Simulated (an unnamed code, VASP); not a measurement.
## BaO in VASP and in the unnamed code

```xyz
4
Lattice="4.3612 0.0000 0.0000 -2.1806 3.7769 0.0000 0.0000 0.0000 6.6056" Properties=species:S:1:pos:R:3 pbc="T T T"
Ba    2.1806    1.2590    3.2365
Ba    0.0000    2.5179    6.5393
O     2.1806    1.2590    5.8461
O     0.0000    2.5179    2.5434
```

The cell comes from a database or a generator and needn't be the stable form of this composition.

Alike in both runs: task single point; functional PBEsol; k mesh 9 × 9 × 4; occupations gaussian, width 0.05 eV; no spin polarisation.

|  | VASP | unnamed code |
| --- | --- | --- |
| version | VASP 6.6.1 | unnamed code |
| potentials or method | VASP PAW PBE potentials, release 64 (Ba_sv, O) | scalar-relativistic, plane waves, PAW |
| plane-wave cutoff (eV) | 520 | 420 |
| valence electrons in the cell | 32 | 32 |

|  | VASP | unnamed code | unnamed code less VASP |
| --- | --- | --- | --- |
| gap on the k mesh at the Fermi level (eV) | 2.01 | 1.99 | -0.012 |
| least direct gap on the mesh (eV) | 2.42 | 2.41 | -0.004 |
| pressure (GPa) | -2.3 | -3.6 | -1.26 |
| rms of the force components (eV/Å) | 0.003 | 0.013 | +0.0101 |

Atom by atom the forces differ by 0.010 eV/Å (rms over components).

Caveats: the PAW data sets were made with another functional, which shifts forces and pressure a little (VASP); spin-orbit coupling is left out, which moves the levels of the heavy elements; an odd mesh through Γ misses points on the zone boundary, where band edges often lie. Expect the measured gap to be larger: semilocal functionals such as PBEsol lack the derivative discontinuity.
